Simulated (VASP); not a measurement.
# W7S16 (a cell with a defect) in VASP: settings compared, part 2 of 3

VASP 6.6.1.

## Step 3: Single point, PBEsol, collinear spin, ferromagnetic start

INCAR

```
SYSTEM = W7S16
PREC = Accurate
ENCUT = 350
EDIFF = 1E-5
ISMEAR = 0
SIGMA = 0.03
LREAL = Auto
LASPH = .True.
NELM = 120
ALGO = Normal
ISIF = 2
LWAVE = .False.
LCHARG = .False.
ISPIN = 2
MAGMOM = 0 0 0 0 0 0 0 0 0 0 0 0.5 0.5 0.5 0 0 0 0 0 0.5 0.5 0.5 0
LORBIT = 11
LMAXMIX = 4
GGA = PS
NELECT = 195.0
ISYM = 0
KPAR = 4
```

KPOINTS

```
Automatic mesh
0
Gamma
  3 3 2
  0 0 0
```

POSCAR

```
W7S16                                   
1.0
    6.3064000000      0.0000000000      0.0000000000
   -3.1532000000      5.4615026064      0.0000000000
    0.0000000000      0.0000000000     12.3230000000
  W               S             
     7    16
Direct
     0.1731799901239689    0.8398153931257489    0.2500927591177864
     0.6621665883368379    0.3272707512924798    0.2503514058593226
     0.6648244983872493    0.8416976494959770    0.2503011634381215
     0.3336067156967001    0.1666896493129609    0.7502292529595189
     0.3339497307145542    0.6669858797493039    0.7503092597690736
     0.8336149219517817    0.1669392224738526    0.7501897615228880
     0.8338380232144118    0.6670201923807618    0.7502004617977980
     0.1671512871049164    0.3336135013779136    0.6230051222502244
     0.1673998564655073    0.8334777669938505    0.6227876950232945
     0.6668592102903458    0.3336386058309279    0.6228221271868831
     0.6670838632974315    0.8336460201829566    0.6228568520556146
     0.3305619991379344    0.1719580574651689    0.1267600162115715
     0.3357200488087106    0.6737944439509537    0.1238834372278417
     0.8351520311070930    0.1719967045077122    0.1253790879752397
     0.8321317964540980    0.6685345831744001    0.1263692461313390
     0.1669537568107600    0.3334483076608042    0.8774533042252474
     0.1673074258764251    0.8336035171708088    0.8777317580323992
     0.6667068159474757    0.3331883210867485    0.8776775456538439
     0.6673256097938660    0.8338210874631661    0.8776579536331228
     0.3319324754473363    0.1671576213417209    0.3759741754239276
     0.3296685492539548    0.6616128771046001    0.3717199805232986
     0.8312525938270535    0.1678865043543672    0.3767274772078608
     0.8327242119515781    0.6682933425028215    0.3741131567737755
```

Potentials or basis: VASP PAW PBE potentials, release 64 (W_sv, S).

The run is started by

```console
> cat potpaw_PBE.64/W_sv/POTCAR potpaw_PBE.64/S/POTCAR > POTCAR
> mpirun -np 4 vasp_std > vasp.out
```

Run time: 6.2 min. Hardware: 4 MPI ranks of Intel Xeon Platinum 8488C (Sapphire Rapids), shared host; peak memory 0.65 GiB.

It converged, with:

```
Free energy                                           : -175.0816 eV
Largest force                                         : 0.329 eV/Å
Band gap on the k mesh                                : none (metal or under the smearing width)
Net moment                                            : 0.78 μB per cell
Site moments                                          : W +0.01, +0.00; S +0.00, -0.00, +0.08 μB
Valence electrons inside the program's atomic spheres : W 12.09, 12.08, 12.10; S 3.70, 3.68, 3.71
```

Forces in eV/Å, atoms in the order of the input:
```
W    0.307  0.091  0.025
W   -0.050 -0.222 -0.090
W   -0.326  0.030  0.032
W   -0.019  0.024 -0.001
W   -0.011 -0.030 -0.001
W    0.026  0.019  0.003
W    0.011 -0.015  0.023
S   -0.005  0.003  0.009
S   -0.003  0.003  0.003
S    0.008 -0.012  0.006
S   -0.010  0.004 -0.011
S   -0.159  0.162 -0.148
S    0.004 -0.065 -0.135
S    0.180  0.138 -0.073
S    0.011 -0.008  0.003
S    0.001  0.004 -0.006
S   -0.004  0.000 -0.012
S    0.003  0.016 -0.011
S   -0.009 -0.001 -0.004
S   -0.089  0.052  0.126
S    0.001 -0.231  0.200
S    0.157  0.032  0.056
S   -0.022  0.005  0.006
```

Levels at points of the mesh, in eV from the Fermi level:
Spin up:
| k point | band 96 | band 97 | band 98 | band 99 | band 100 | band 101 |
| --- | --- | --- | --- | --- | --- | --- |
| (0.00, 0.00, 0.00) | -0.66 | -0.59 | 0.19 | 0.20 | 0.98 | 1.64 |
| (0.00, 0.00, 0.50) | -0.66 | -0.59 | 0.20 | 0.21 | 1.02 | 1.64 |
Spin down:
| k point | band 94 | band 95 | band 96 | band 97 | band 98 | band 99 | band 100 | band 101 |
| --- | --- | --- | --- | --- | --- | --- | --- | --- |
| (0.00, 0.00, 0.00) | -1.09 | -0.85 | -0.63 | -0.56 | 0.40 | 0.41 | 1.04 | 1.65 |
| (0.00, 0.00, 0.50) | -1.04 | -0.73 | -0.63 | -0.56 | 0.41 | 0.42 | 1.09 | 1.64 |

Caveat: the k mesh is coarse (spacing up to 0.38 Å⁻¹), so the values aren't converged; the cell is charged against a uniform background, so pressure and absolute levels hang on convention; the PAW data sets were made with another functional, which shifts forces and pressure a little.

## Step 4: Single point, LDA, collinear spin, ferromagnetic start

Edit INCAR of step 3 so:

```diff
@@ -16,4 +16,5 @@
 LORBIT = 11
+NUPDOWN = 3
 LMAXMIX = 4
-GGA = PS
+GGA = CA
 NELECT = 195.0
```

KPOINTS is that of step 3.

POSCAR is that of step 3.

Potentials or basis: VASP PAW LDA potentials, release 64 (W_sv, S).

The run is started by

```console
> cat potpaw_LDA.64/W_sv/POTCAR potpaw_LDA.64/S/POTCAR > POTCAR
> mpirun -np 4 vasp_std > vasp.out
```

It took 5.9 min on 4 MPI ranks of Intel Xeon Platinum 8488C (Sapphire Rapids), shared host; peak memory 0.51 GiB.

Results (log left out):

```
Free energy                                           : -182.3016 eV
Largest force                                         : 0.188 eV/Å
Net moment                                            : 3.00 μB per cell
Site moments                                          : W +0.25, +0.28, +0.27, +0.01; S +0.00, +0.18, +0.20, +0.03, +0.19 μB
Valence electrons inside the program's atomic spheres : W 12.11, 12.10, 12.12; S 3.72, 3.71, 3.69, 3.70
```

Forces in eV/Å, atoms in the order of the input:
```
W   -0.026 -0.022  0.000
W    0.020  0.028 -0.018
W    0.021 -0.020 -0.004
W    0.001  0.012 -0.004
W   -0.011 -0.005  0.003
W    0.005  0.007  0.002
W    0.011 -0.013  0.022
S   -0.006  0.000  0.183
S    0.001  0.006  0.181
S    0.008 -0.019  0.178
S   -0.014  0.007  0.165
S    0.074 -0.023  0.127
S   -0.017  0.076  0.137
S   -0.048 -0.056  0.135
S    0.007  0.010  0.177
S    0.000  0.002 -0.181
S    0.000  0.003 -0.188
S    0.004  0.010 -0.185
S   -0.013  0.003 -0.179
S    0.071 -0.041 -0.130
S   -0.007  0.090 -0.108
S   -0.061 -0.051 -0.144
S   -0.022 -0.005 -0.170
```

Caveat: the k mesh is coarse (spacing up to 0.38 Å⁻¹), so the values aren't converged; the cell is charged against a uniform background, so pressure and absolute levels hang on convention; the total moment is fixed, so each spin has its own Fermi level.

## Step 5: Single point, PBEsol, collinear spin, ferromagnetic start

Edit INCAR of step 4 so:

```diff
@@ -18,3 +18,3 @@
 LMAXMIX = 4
-GGA = CA
+GGA = PS
 NELECT = 195.0
```

KPOINTS

```
Automatic mesh
0
Gamma
  4 4 2
  0 0 0
```

POSCAR is that of step 4.

Potentials or basis: VASP PAW PBE potentials, release 64 (W_sv, S).

The run is started by

```console
> cat potpaw_PBE.64/W_sv/POTCAR potpaw_PBE.64/S/POTCAR > POTCAR
> mpirun -np 4 vasp_std > vasp.out
```

OUTCAR:

```text
SYSTEM = W7S16
   PREC = Accurate
   ENCUT = 350
   EDIFF = 1E-5
   ISMEAR = 0
   LREAL = Auto
   LASPH = .True.
   NELM = 120
   ISIF = 2
   ISPIN = 2
   LORBIT = 11
   NUPDOWN = 3
   GGA = PS
   NELECT = 195.0
   ISYM = 0

 ion  position               nearest neighbor table
   1  0.173  0.840  0.250-  21 2.36  20 2.37  12 2.37  13 2.37  23 2.41  15 2.41   2 3.08   3 3.09
                             3 3.21   2 3.23
   2  0.662  0.327  0.250-  14 2.36  12 2.37  22 2.38  20 2.38  23 2.41  15 2.41   3 3.07   1 3.08
                             1 3.23   3 3.24
   3  0.665  0.842  0.250-  21 2.37  22 2.37  14 2.37  13 2.38  15 2.41  23 2.41   2 3.07   1 3.09
                             1 3.21   2 3.24
   4  0.334  0.167  0.750-   8 2.40  16 2.40  18 2.40  10 2.40  17 2.40   9 2.40   7 3.15   5 3.15
                             6 3.15   6 3.15   5 3.15   7 3.15
   5  0.334  0.667  0.750-  16 2.40   8 2.40  11 2.40  19 2.40   9 2.40  17 2.40   6 3.15   7 3.15
                             4 3.15   4 3.15   7 3.15   6 3.15
   6  0.834  0.167  0.750-  16 2.40   8 2.40  11 2.40  19 2.40  18 2.40  10 2.40   5 3.15   4 3.15
                             7 3.15   7 3.15   4 3.15   5 3.15
   7  0.834  0.667  0.750-  11 2.40  10 2.40  19 2.40   9 2.40  17 2.41  18 2.41   4 3.15   5 3.15
                             6 3.15   6 3.15   5 3.15   4 3.15
[... 4706 lines left out ...]
  energy-cutoff  :      350.00
  volume of cell :      424.43
      direct lattice vectors                 reciprocal lattice vectors
     6.306400000  0.000000000  0.000000000     0.158569073  0.091549897  0.000000000
    -3.153200000  5.461502606  0.000000000     0.000000000  0.183099794  0.000000000
     0.000000000  0.000000000 12.323000000     0.000000000  0.000000000  0.081149071

 POSITION                                       TOTAL-FORCE (eV/Angst)
 -----------------------------------------------------------------------------------
     -1.55596      4.58665      3.08189         0.087500      0.021008     -0.004196
      3.14394      1.78739      3.08508        -0.037824     -0.090023     -0.005185
      1.53861      4.59693      3.08446        -0.101015     -0.040730     -0.017368
      1.57825      0.91038      9.24508         0.001288      0.011945     -0.003597
      0.00288      3.64275      9.24606        -0.011259     -0.006037      0.002343
      4.73072      0.91174      9.24459         0.004948      0.006854      0.001894
[... 15 lines left out ...]
      4.71283      0.91691      4.64241         0.031644      0.016469     -0.001510
      3.14423      3.64989      4.61020        -0.023053     -0.003231     -0.017559
 -----------------------------------------------------------------------------------
    total drift:                                0.001963     -0.004539     -0.002593

  FREE ENERGIE OF THE ION-ELECTRON SYSTEM (eV)
  ---------------------------------------------------
  free  energy   TOTEN  =      -174.8904870158 eV

  energy  without entropy=     -174.8859561483  energy(sigma->0) =     -174.88822158

 total charge

# of ion       s       p       d       tot
------------------------------------------
    1        2.344   6.347   3.400  12.091
    2        2.343   6.346   3.398  12.087
    3        2.344   6.346   3.398  12.087
    4        2.327   6.338   3.435  12.099
    5        2.327   6.338   3.434  12.099
    6        2.327   6.338   3.434  12.099
[... 15 lines left out ...]
   22        1.361   2.321   0.000   3.682
   23        1.352   2.355   0.000   3.707
--------------------------------------------------
tot         38.071  81.783  23.934 143.788

 magnetization (x)

# of ion       s       p       d       tot
------------------------------------------
    1        0.004   0.011   0.259   0.275
    2        0.005   0.012   0.258   0.274
    3        0.004   0.011   0.259   0.275
    4        0.000   0.000   0.007   0.007
    5        0.000   0.000   0.007   0.007
    6        0.000   0.000   0.006   0.007
[... 15 lines left out ...]
   22        0.006   0.176   0.000   0.182
   23        0.000   0.024   0.000   0.024
--------------------------------------------------
tot          0.056   1.148   0.801   2.005
```

It took 12 min on 4 MPI ranks of Intel Xeon Platinum 8488C (Sapphire Rapids), shared host; peak memory 0.9 GiB.

Results:

| Property | Result |
| --- | --- |
| Free energy | -174.8905 eV |
| Largest force | 0.121 eV/Å |
| Net moment | 3.00 μB per cell |
| Site moments | W +0.28, +0.27, +0.01; S +0.00, +0.18, +0.20, +0.02 μB |
| Valence electrons inside the program's atomic spheres | W 12.09, 12.10; S 3.70, 3.68, 3.71 |

Forces in eV/Å, atoms in the order of the input:
```
W    0.087  0.021 -0.004
W   -0.038 -0.090 -0.005
W   -0.101 -0.041 -0.017
W    0.001  0.012 -0.004
W   -0.011 -0.006  0.002
W    0.005  0.007  0.002
W    0.011 -0.015  0.023
S   -0.005  0.002  0.005
S   -0.002  0.003  0.003
S    0.008 -0.014  0.002
S   -0.012  0.004 -0.012
S   -0.008  0.048 -0.069
S   -0.001 -0.003 -0.059
S    0.051  0.014 -0.016
S    0.008  0.003  0.024
S    0.001  0.003 -0.002
S   -0.004  0.002 -0.012
S    0.004  0.014 -0.007
S   -0.009  0.002 -0.003
S    0.003  0.029  0.049
S    0.003 -0.008  0.120
S    0.032  0.016 -0.002
S   -0.023 -0.003 -0.018
```

Caveat: the cell is charged against a uniform background, so pressure and absolute levels hang on convention; the PAW data sets were made with another functional, which shifts forces and pressure a little; the total moment is fixed, so each spin has its own Fermi level. Spin-orbit coupling is left out, which matters for the levels of W.

[end of part 2 of 3]
